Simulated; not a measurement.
Crystal: ZrO2.

```
CELL_PARAMETERS angstrom
3.59610 0.00000 0.00000
0.00000 3.59610 0.00000
0.00000 0.00000 5.17700
ATOMIC_POSITIONS crystal
Zr 0.50000 0.50000 0.50000
Zr 0.00000 0.00000 0.00000
O 0.50000 0.00000 0.79700
O 0.50000 0.00000 0.29700
O 0.00000 0.50000 0.70300
O 0.00000 0.50000 0.20300
```

A run of the program on this cell left the log below. Logs are shortened: lines on timing, memory, paths and dates and some standing lists are left out, and cuts for length are marked.

```text
Warning: RAYON_NUM_THREADS=2 ignored (pool sized by the plan → 2); use --threads N
Engine: dft, x86_64-unknown-linux-gnu
Pseudopotentials: kind: paw
Pseudopotential: Zr, paw, valence charge 12, recommended cutoff 420 eV (normal), Zr.paw
Pseudopotential: O, paw, valence charge 6, recommended cutoff 420 eV (normal), O.paw
Functional definition: revPBE
  parameter kappa = 1.245
  parameter beta = 0.06672455060314922
  exchange = pbe_x(kappa = kappa, mu = beta*pi^2/3)
  correlation = pbe_c(beta = beta)
Crystal: 6 atoms, lattice volume = 66.949 Å³
Basis set: ecut = 420 eV, 1297 PW (Γ), exchange–correlation on 50×50×72 points (8 copies of the dense FFT grid, shifted against one another)
Bands: 30, of which v1, the nominal top of the filled ones, is band 24 counted from 1 (23 counted from 0)
Symmetry: 16 space group operations
Space group: P42/nmc (ITA 137), of the structure as read, at distance tolerance 4.1e-5 Å
k-points: 30 of 245
Non-local potential: Zr, projectors of the file, l = 0: 3, l = 1: 2, l = 2: 2, l = 3: 2
Non-local potential: O, projectors of the file, l = 0: 2, l = 1: 2, l = 2: 1
PAW form: soft (Blöchl's): semilocal exchange-correlation on the pseudo side does not see the compensation charge
PAW frozen core: Zr, regenerated for the run's functional, and the local potential with it (the file was generated under x = pbe(κ = 0.804, μ = 0.2195149727645171), c = pbe(β = 0.06672455060314922))
PAW frozen core: O, regenerated for the run's functional, and the local potential with it (the file was generated under x = pbe(κ = 0.804, μ = 0.2195149727645171), c = pbe(β = 0.06672455060314922))
PAW one-centre angular grid: Zr, 590 points (default); XC on 64 Gauss nodes
PAW one-centre angular grid: O, 110 points (default); XC on 64 Gauss nodes
Initial density: superposition of atomic densities (neutral atoms: chi_scale 0, normalization atom), corrected by the library's trained network
Initial wavefunctions: pseudopotential atomic-orbital guess
Functional: x = revpbe(κ = 1.245, μ = 0.2195149727645171), c = pbe(β = 0.06672455060314922)
SCF iter   1: F=—  HF=-10662.303359 eV  |F-HF|=—  |Δ(HF+E_count)|=         —  Δρ=3.81e-3  dr2=4.24e-3  ethr=1.77e-3  ⟨swp⟩=5.1  Hψ=3732  notcnv=0
preconditioner: auto → Resta (q_TF=auto, 2.581 Å⁻¹)  ε∞=4.2  [insulator: Δε(μ)=4.072 eV  Ē_g=16.811 eV  σ=0.050 eV  W_gap=1.00  n_scr=20 (ndim 8)  ℏωp=30.1 eV  f_vac=0.019  D(μ)=0.00/eV (n_scr^D=0)  ε∞_Penn≈4.2]
SCF iter   2: F=—  HF=-10662.303114 eV  |F-HF|=—  |Δ(HF+E_count)|=   2.45e-4  Δρ=1.99e-3  dr2=7.75e-4  ethr=8.84e-6  ⟨swp⟩=2.3  Hψ=1753  notcnv=0
SCF iter   3: F=—  HF=-10662.303434 eV  |F-HF|=—  |Δ(HF+E_count)|=   3.20e-4  Δρ=7.36e-4  dr2=2.60e-4  ethr=1.61e-6  ⟨swp⟩=2.2  Hψ=1272  notcnv=0
SCF iter   4: F=—  HF=-10662.303464 eV  |F-HF|=—  |Δ(HF+E_count)|=   3.01e-5  Δρ=1.26e-4  dr2=9.86e-6  ethr=5.42e-7  ⟨swp⟩=2.0  Hψ=1288  notcnv=0
SCF iter   5: F=—  HF=-10662.303508 eV  |F-HF|=—  |Δ(HF+E_count)|=   4.43e-5  Δρ=2.76e-5  dr2=4.86e-7  ethr=2.05e-8  ⟨swp⟩=2.1  Hψ=1423  notcnv=0
SCF iter   6: F=-10662.303509 eV  HF=-10662.303509 eV  |F-HF|=1.06e-7  |Δ(HF+E_count)|=   1.23e-6  Δρ=7.50e-6  dr2=3.76e-8  ethr=2.08e-10  ⟨swp⟩=4.5  Hψ=3207  notcnv=0
SCF 1 converged in 6 iterations: F = -10662.303509 eV  dr2 = 3.76e-8
[... 100 lines left out ...]
Free energy (F): -10662.408618 eV
Harris-Foulkes:  -10662.408618 eV  (|F-HF|=1.00e-10)
Internal energy: -10662.408618 eV  (E = F + TS)
E sigma→0 (E₀):  -10662.408618 eV
Fermi energy:    12.569324 eV
--- Per-component energies (eV) ---
  E_band       = -175.307218
  E_kinetic    = 1371.421716
  E_local      = -2431.257215  (includes V_loc(G=0)·N_el)
  E_nonlocal   = 339.188357
  E_hartree    = 803.149564
  E_xc         = -623.952825
  E_vxc        = -764.120487  (∫ρ·V_xc dr)
  E_paw        = -6550.591267  (= ΣΔE_a)
  E_vpaw       = -296.848783  (= ΣTr[D̂ρ^β])
  E_aug_tail   = 0.009892  (compensation charges beyond the density's cutoff)
  E_ewald      = -3570.203184
  E_core_change = -0.173657  (= ΣΔE_core)
  E_smearing   = -0.000000  (= −TS)
  E_closure    = -0.000000  (closes the sum)
  Σ components = -10662.408618   (vs F -10662.408618, Δ=0.00e0)
--- Forces (eV/Å), atoms counted from 1 ---
  atom   1  Zr     0.00000000     0.00000000    -0.00000000
  atom   2  Zr    -0.00000000     0.00000000     0.00000000
  atom   3  O      0.00000000     0.00000000     0.00018034
  atom   4  O     -0.00000000     0.00000000     0.00018034
  atom   5  O     -0.00000000     0.00000000    -0.00018034
  atom   6  O      0.00000000     0.00000000    -0.00018034
  max |Σ_I F_I| component: 2.78e-17 eV/Å
--- Stress (GPa, compression-positive) ---
        0.003891       0.000000      -0.000000
        0.000000       0.003891       0.000000
       -0.000000       0.000000       0.024438
  P = ⅓ Tr σ = 0.0107 GPa (0.107 kbar)
--- Relaxed structure (8 steps of the walk, 8 accepted, 2 SCFs on fresh bases) ---
  F+E_penalty+E_count = -10662.40861819 eV   max|allowed force component| = 1.803e-4 eV/Å   (the final SCF, on the basis selected at the relaxed cell)
  cell:  # Å, volume = 70.7722 Å³
    - [3.6386011502772426, -3.6245209835997487e-34, 0.0]
    - [-3.6245209835997487e-34, 3.6386011502772426, 0.0]
    - [0.0, 0.0, 5.3455648005964065]
  atoms:
    - { symbol: Zr, position: [0.49999999999999994, 0.49999999999999994, 0.5] }
    - { symbol: Zr, position: [1.5062645556544866e-35, -2.1617685752448653e-36, -2.2338851020240904e-19] }
    - { symbol: O, position: [0.49999999999999994, -3.835395859305395e-36, 0.8122781527724263] }
    - { symbol: O, position: [0.49999999999999994, -4.881412911843189e-37, 0.31227815277242604] }
    - { symbol: O, position: [-1.4225831914514597e-35, 0.49999999999999994, 0.6877218472275741] }
    - { symbol: O, position: [1.9246713766696232e-35, 0.49999999999999994, 0.18772184722757407] }
```

Write the input and the command behind it.

Relaxation of cell and atoms with revPBE, no spin polarisation. The files as run (others can give the same):

input.yaml
```yaml
crystal:
  lattice:
    - [3.5961, 0.0, 0.0]
    - [0.0, 3.5961, 0.0]
    - [0.0, 0.0, 5.177]
  atoms:
    - { symbol: Zr, position: [0.5, 0.5, 0.5] }
    - { symbol: Zr, position: [0.0, 0.0, 0.0] }
    - { symbol: O, position: [0.5, 0.0, 0.797] }
    - { symbol: O, position: [0.5, 0.0, 0.297] }
    - { symbol: O, position: [0.0, 0.5, 0.703] }
    - { symbol: O, position: [0.0, 0.5, 0.203] }
hamiltonian:
  xc: revpbe
  pseudopotentials: { kind: paw }
kpoints:
  mp_grid: { grid: [7, 7, 5] }
scf:
  occupations: { method: fermi_dirac, width: 0.05 }
output:
  forces: true
  stress: true
relax:
  f_tol: 0.01
  max_steps: 40
  cell: { stress_tol: 0.05 }
```

Potentials or basis: built-in PAW.
Run with:
```bash
$ dft run input.yaml --threads 2 --pin off --max-ram 5632MiB --backend cpu --events-out ev --progress --plain --runs-dir out
```

Caveat: odd divisions of the mesh miss points on the zone boundary, where band edges often lie, so the gap on the mesh can be too wide; the plane-wave basis is chosen anew once the cell has moved, so the energies of steps on either side of that aren't comparable; the pressure holds a Pulay correction of +0.6 GPa for the finite cutoff; the PAW data sets come from PBE, with cores solved anew for the run's functional, which leaves a small shift of forces and pressure.

The revPBE cell relaxation behind this (6 atoms in its input) took 8.6 s (wall time) on 2 threads of Intel Xeon 6975P-C (Granite Rapids), with a peak memory of 0.44 GiB. The host was shared, and the program was a development build.
